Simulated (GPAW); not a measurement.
# HfO2 (Fm-3m) in GPAW: further runs

Aim: see how the results for HfO2 move with the level of theory and the settings. Levels: LDA, PBE, M06-L+D4. Tasks: equation of state.

Everything below comes from runs of GPAW 26.7.0. Logs are shortened: lines on timing, memory, paths and dates and some standing lists are left out, and cuts for length are marked. The log counts tension as positive stress, the text compression.

## Step 1: The structure

Symmetry: Fm-3m, No. 225, cubic system. Conventional cell: a = 5.115 Å, b = 5.115 Å, c = 5.115 Å, α = 90.00°, β = 90.00°, γ = 90.00°. Hf (site symmetry m-3m) is surrounded by 8 O at 2.21 Å. Around O (site symmetry -43m) lie 4 Hf at 2.21 Å.

Measurements of this composition are mostly on another form, of space group No. 14.

## Step 2: Equation of state, LDA

run.py reads:

```python
from ase.eos import EquationOfState
from ase.io import Trajectory
from ase.spacegroup import crystal
from ase.units import GPa
from gpaw import GPAW, PW, setup_paths

setup_paths.insert(0, '.')

# Hf 4a
# O 8c
atoms = crystal(['Hf', 'O'],
                basis=[[0.0, 0.0, 0.0],
                       [0.25, 0.25, 0.75]],
                spacegroup=225, setting=1,  # Fm-3m
                cellpar=[5.115, 5.115, 5.115, 90.0, 90.0, 90.0],
                primitive_cell=True)

traj = Trajectory('eos.traj', 'w')
volumes, energies = [], []
for x in [0.94, 0.96, 0.98, 1.0, 1.02, 1.04, 1.06]:
    a = atoms.copy()
    a.set_cell(atoms.cell * x**(1 / 3), scale_atoms=True)
    calc = GPAW(mode=PW(800),
                xc='LDA',
                kpts={'size': (7, 7, 7), 'gamma': True},
                occupations={'name': 'fermi-dirac', 'width': 0.05},
                setups={'Hf': 'jth', 'O': 'jth'},
                nbands=-12,
                convergence={'density': 1e-05, 'energy': 1e-05},
                maxiter=150,
                txt=f'eos-{x:.2f}.txt')
    a.calc = calc
    energies.append(a.get_potential_energy(force_consistent=True))
    volumes.append(a.get_volume())
    p = -a.get_stress()[:3].mean() / GPa
    calc.write(f'eos-{x:.2f}.gpw')
    traj.write(a)
    print(f'{x:.2f} {volumes[-1]:10.4f} A^3 {energies[-1]:14.6f} eV {p:9.3f} GPa', flush=True)

v0, e0, B = EquationOfState(volumes, energies, eos='birchmurnaghan').fit()
print(f'V0 = {v0:.4f} A^3, E0 = {e0:.6f} eV, B0 = {B / GPa:.2f} GPa')
```

Potentials or basis: JTH PAW 2.0, LDA, pw.

Started as:

```sh
$ OMP_NUM_THREADS=1 python run.py
```

What it wrote:

```text
__  _  _
 | _ |_)|_||  |
 |__||  | ||/\| - 26.7.0

Input parameters:
  mode=PW(ecut=800.0),
  convergence={'density': 1e-05, 'energy': 1e-05},
  kpts=MonkhorstPack(size=(7, 7, 7), gamma=True),
  maxiter=150,
  nbands=-12,
  occupations=Occupations(name='fermi-dirac', width=0.05),
  setups={'Hf': 'jth', 'O': 'jth'},
  xc=XC(name='LDA')

Diagonalizing LCAO Hamiltonian
Converting LCAO to pw mode

                   O

           O

       Hf

Atoms  # Å, Bohr magnetons
|   | symbol |        x |        y |        z |    initial magnetic moments |
|---|--------|----------|----------|----------|-----------------------------|
| 0 |     Hf | 0.000000 | 0.000000 | 0.000000 | ( 0.0000,  0.0000,  0.0000) |
| 1 |      O | 3.757937 | 3.757937 | 3.757937 | ( 0.0000,  0.0000,  0.0000) |
| 2 |      O | 1.252646 | 1.252646 | 1.252646 | ( 0.0000,  0.0000,  0.0000) |

Unit cell  # Å
| periodic |        x |        y |        z |  lengths |    angles |
|----------|----------|----------|----------|----------|-----------|
|      yes | 0.000000 | 2.505291 | 2.505291 | 3.543017 | 60.000000 |
|      yes | 2.505291 | 0.000000 | 2.505291 | 3.543017 | 60.000000 |
|      yes | 2.505291 | 2.505291 | 0.000000 | 3.543017 | 60.000000 |

Number of symmetries: 48
Symmetry operations  # r_c * U_cc + t_c -> r_c
|    | kind |            matrix            |
|----|------|------------------------------|
|  0 |  σ   |  1, 0, 0,  1, 0,-1,  1,-1, 0 |
|  1 |  C2  |  1, 0, 0,  1,-1, 0,  1, 0,-1 |
|  2 |  E   |  1, 0, 0,  0, 1, 0,  0, 0, 1 |
|  3 |  σ   |  1, 0, 0,  0, 0, 1,  0, 1, 0 |
|  4 |  C4  |  1, 0,-1,  1, 0, 0,  1,-1, 0 |
|  5 |  S6  |  1, 0,-1,  1,-1, 0,  1, 0, 0 |
|  6 |  σ   |  1, 0,-1,  0, 1,-1,  0, 0,-1 |
|  7 |  C3  |  1, 0,-1,  0, 0,-1,  0, 1,-1 |
|  8 |  S6  |  1,-1, 0,  1, 0, 0,  1, 0,-1 |
|  9 |  C4  |  1,-1, 0,  1, 0,-1,  1, 0, 0 |
| 10 |  C3  |  1,-1, 0,  0,-1, 1,  0,-1, 0 |
| 11 |  σ   |  1,-1, 0,  0,-1, 0,  0,-1, 1 |
| 12 |  σ   |  0, 1, 0,  1, 0, 0,  0, 0, 1 |
| 13 |  C4  |  0, 1, 0,  0, 1,-1, -1, 1, 0 |
| 14 |  C3  |  0, 1, 0,  0, 0, 1,  1, 0, 0 |
| 15 |  S6  |  0, 1, 0, -1, 1, 0,  0, 1,-1 |
| 16 |  C2  |  0, 1,-1,  1, 0,-1,  0, 0,-1 |
| 17 |  σ   |  0, 1,-1,  0, 1, 0, -1, 1, 0 |
| 18 |  S4  |  0, 1,-1,  0, 0,-1,  1, 0,-1 |
| 19 |  C4  |  0, 1,-1, -1, 1, 0,  0, 1, 0 |
| 20 |  C3  |  0, 0, 1,  1, 0, 0,  0, 1, 0 |
| 21 |  σ   |  0, 0, 1,  0, 1, 0,  1, 0, 0 |
| 22 |  S6  |  0, 0, 1,  0,-1, 1, -1, 0, 1 |
| 23 |  C4  |  0, 0, 1, -1, 0, 1,  0,-1, 1 |
| 24 |  S4  |  0, 0,-1,  1, 0,-1,  0, 1,-1 |
| 25 |  C3  |  0, 0,-1,  0, 1,-1,  1, 0,-1 |
| 26 |  C2  |  0, 0,-1,  0,-1, 0, -1, 0, 0 |
| 27 |  S6  |  0, 0,-1, -1, 0, 0,  0,-1, 0 |
| 28 |  S4  |  0,-1, 1,  1,-1, 0,  0,-1, 0 |
| 29 |  C4  |  0,-1, 1,  0, 0, 1, -1, 0, 1 |
| 30 |  C2  |  0,-1, 1,  0,-1, 0,  1,-1, 0 |
| 31 |  σ   |  0,-1, 1, -1, 0, 1,  0, 0, 1 |
| 32 |  C3  |  0,-1, 0,  1,-1, 0,  0,-1, 1 |
| 33 |  S6  |  0,-1, 0,  0, 0,-1, -1, 0, 0 |
| 34 |  S4  |  0,-1, 0,  0,-1, 1,  1,-1, 0 |
| 35 |  C2  |  0,-1, 0, -1, 0, 0,  0, 0,-1 |
| 36 |  C2  | -1, 1, 0,  0, 1, 0,  0, 1,-1 |
| 37 |  S6  | -1, 1, 0,  0, 1,-1,  0, 1, 0 |
| 38 |  S4  | -1, 1, 0, -1, 0, 1, -1, 0, 0 |
| 39 |  C3  | -1, 1, 0, -1, 0, 0, -1, 0, 1 |
| 40 |  S6  | -1, 0, 1,  0, 0, 1,  0,-1, 1 |
| 41 |  C2  | -1, 0, 1,  0,-1, 1,  0, 0, 1 |
| 42 |  C3  | -1, 0, 1, -1, 1, 0, -1, 0, 0 |
| 43 |  S4  | -1, 0, 1, -1, 0, 0, -1, 1, 0 |
| 44 |  C2  | -1, 0, 0,  0, 0,-1,  0,-1, 0 |
| 45 |  i   | -1, 0, 0,  0,-1, 0,  0, 0,-1 |
| 46 |  σ   | -1, 0, 0, -1, 1, 0, -1, 0, 1 |
| 47 |  C2  | -1, 0, 0, -1, 0, 1, -1, 1, 0 |

BZ-sampling:
  Number of BZ points: 343
  Number of IBZ points: 20

  Monkhorst-Pack size: [7, 7, 7]
  Monkhorst-Pack shift: [0, 0, 0]

K-points  # in reciprocal-cell coordinates
|     |                                coordinates |     weight |
|-----|--------------------------------------------|------------|
|   0 | (  0.00000000,   0.00000000,   0.00000000) | 0.00291545 |
|   1 | (  0.14285714,   0.14285714,   0.00000000) | 0.01749271 |
|   2 | (  0.14285714,   0.14285714,   0.14285714) | 0.02332362 |
|   3 | (  0.28571429,   0.14285714,   0.14285714) | 0.03498542 |
|   4 | (  0.28571429,   0.28571429,   0.00000000) | 0.01749271 |
|   5 | (  0.28571429,   0.28571429,   0.14285714) | 0.06997085 |
|   6 | (  0.28571429,   0.28571429,   0.28571429) | 0.02332362 |
|   7 | (  0.42857143,  -0.28571429,  -0.28571429) | 0.03498542 |
|   8 | (  0.42857143,   0.28571429,  -0.42857143) | 0.13994169 |
|   9 | (  0.42857143,   0.28571429,  -0.28571429) | 0.06997085 |
| ... |                                            |            |
|  19 | (  0.42857143,   0.42857143,   0.42857143) | 0.02332362 |

Plane wave coefficients: 1639
Cutoff: 800.0 eV

Spin-components: 1 (collinear spins)
Bands:           24
Projectors:      14
Spin-degeneracy: 2
Datatype:        complex128

Parallelization:
  kpt:    1
  domain: 1
  band:   1

Density:
  Valence electrons: 24.0
  Components: 1
  Grid points: [24 24 24]
  Charge: 0.0  # |e|

Potential:
  Grid points: [24 24 24]

species:
  Hf:
    name:    Hafnium
    Z:       72.0
    valence: 12
    core:    60
    charge:  0.0  # [|e|]
    compensation charges:
      type: sinc
      rc: 1.28  # [Å]
      lmax: 2
    cutoffs:
      filter: 1.28  # [Å]
      core: 4.10  # [Å]
    projectors
    | kind |    occ | energy [eV] | rcut [Å] |
    |------|--------|-------------|----------|
    |   5s |  2.000 |     -67.175 |    1.168 |
    |   6s |  2.000 |      -5.261 |    1.168 |
    |   5p |  6.000 |     -35.715 |    1.276 |
    |   6p |  0.000 |      -1.465 |    1.276 |
    |   5d |  2.000 |      -2.870 |    1.168 |
    |    d |        |       4.082 |    1.168 |

    Using partial waves for Hf as LCAO basis

  O:
    name:    Oxygen
    Z:       8.0
    valence: 6
    core:    2
    charge:  0.0  # [|e|]
    compensation charges:
      type: sinc
      rc: 0.64  # [Å]
      lmax: 2
    cutoffs:
      filter: 0.75  # [Å]
      core: 0.85  # [Å]
    projectors
    | kind |    occ | energy [eV] | rcut [Å] |
    |------|--------|-------------|----------|
    |   2s |  2.000 |     -23.754 |    0.749 |
    |    s |        |      27.211 |    0.749 |
    |   2p |  4.000 |      -9.198 |    0.749 |
    |    p |        |      27.211 |    0.749 |

    Using partial waves for O as LCAO basis

Reference energy: -414109.762520  # eV

eigensolver:
  PPCG
  Converge bands: occupied
  niter=2

density mixing:
  MSR1-Mixer
  Pratt-step length: 0.05
  Maximum mixing coefficient: 0.75
  Old densities: 10
  SVD Regularization: 0.005
  Good broyden scale: 1.0
  Trust region scale: 1.0
  Backstep threshold: 4.0
  History deletion threshold: 6.0
  Fourier metric: weight=20.0, sigma=0.015

occupation numbers:
  Fermi-Dirac:
    width: 0.0500  # eV

poisson solver:
  ecut: 6400.0  # eV

xc functional:
  name: None

convergence criteria:
- Maximum integral of absolute [dens]ity change: 1e-05 electrons / valence electron
- Maximum [total energy] change in last 3 cyles: 1e-05 eV / valence electron
- Maximum integral of absolute [eigenst]ate change: 4e-08 eV^2 / valence electron
maximum number of iterations: 150

SCF iterations
|iter     | |      energy | eigst |  dens |
|---------|-|-------------|-------|-------|
|iter:   1| |  -33.898800 | -0.64 |       |
|iter:   2| |  -32.838646 | -2.18 | -0.82 |
|iter:   3| |  -29.939574 | -1.02 | -0.87 |
|iter:   4| |  -29.892458 | -2.97 | -1.51 |
|iter:   5| |  -29.878026 | -3.31 | -1.79 |
|iter:   6| |  -29.877709 | -4.86 | -2.89 |
|iter:   7| |  -29.877711 | -6.62 | -3.43 |
|iter:   8| |  -29.877711c| -7.60c| -3.93 |
|iter:   9| |  -29.877711c| -7.97c| -4.73 |
|iter:  10| |  -29.877711c| -9.18c| -5.99c|

Converged in 10 steps
Energy contributions relative to reference atoms: (reference = -414109.762520)

Energy contributions:
  Kinetic:          27.627576
  Coulomb:         -29.320159
  Zero:              0.031790
  External:          0.000000
  Xc:              -28.216918
  Entropy:          -0.000000
  Spinorbit:         0.000000
  ----------------------------
  Free energy:     -29.877711
  Extrapolated:    -29.877711

dipole moment: (-36.464601, -36.464601, -36.464601)  # |e|*Ang

Fermi level: 5.881
Eigenvalues  # (at kpt = [0.000, 0.000, 0.000])
| band index |      eig [eV] | occ [0-2] |
|------------|---------------|-----------|
|          0 |       -55.996 |     2.000 |
|        ... |               |           |
|          4 |       -13.772 |     2.000 |
|          5 |       -10.441 |     2.000 |
|          6 |        -0.695 |     2.000 |
|          7 |        -0.695 |     2.000 |
|          8 |        -0.695 |     2.000 |
|          9 |         4.302 |     2.000 |
[... 8 lines left out ...]
|         18 |        19.120 |     0.000 |
|         19 |        19.120 |     0.000 |
|        ... |               |           |
|         23 |        30.338 |     0.000 |

Gap: 3.858 eV
Transition (v -> c):
  (s=0, k=15, n=11, [0.43, 0.43, -0.14]) -> (s=0, k=0, n=12, [0.00, 0.00, 0.00])
Direct/indirect transitions are different
Direct gap: 4.063 eV
Transition at: (s=0, k=15, n=11, [0.43, 0.43, -0.14])

Stress tensor  # eV/Ang^3
|         x |         y |        z |
|-----------|-----------|----------|
|  0.039789 | -0.000000 | 0.000000 |
| -0.000000 |  0.039789 | 0.000000 |
|  0.000000 |  0.000000 | 0.039789 |

# Writing to eos-0.94.gpw (mode='')
```

Run time: 87 s. Hardware: 1 thread of Intel Xeon Platinum 8488C (Sapphire Rapids), shared host; peak memory 0.25 GiB.

What came out:

* Equilibrium volume: 10.25 Å³/atom (rough: see the caveat)
* Bulk modulus: 269 GPa (rough)

Energy against volume, from the lowest point:
```tsv
volume (Å³/atom)	energy (meV/atom)
10.483	0.00
10.706	11.71
10.929	30.39
11.152	54.91
11.375	85.36
11.598	120.93
11.821	161.08
```

Caveat: the minimum lies near or beyond the end of the volumes run; the program truncates these outside data sets. Spin-orbit coupling is left out, which matters for the levels of Hf.

(Part 1 of 2 ends here.)
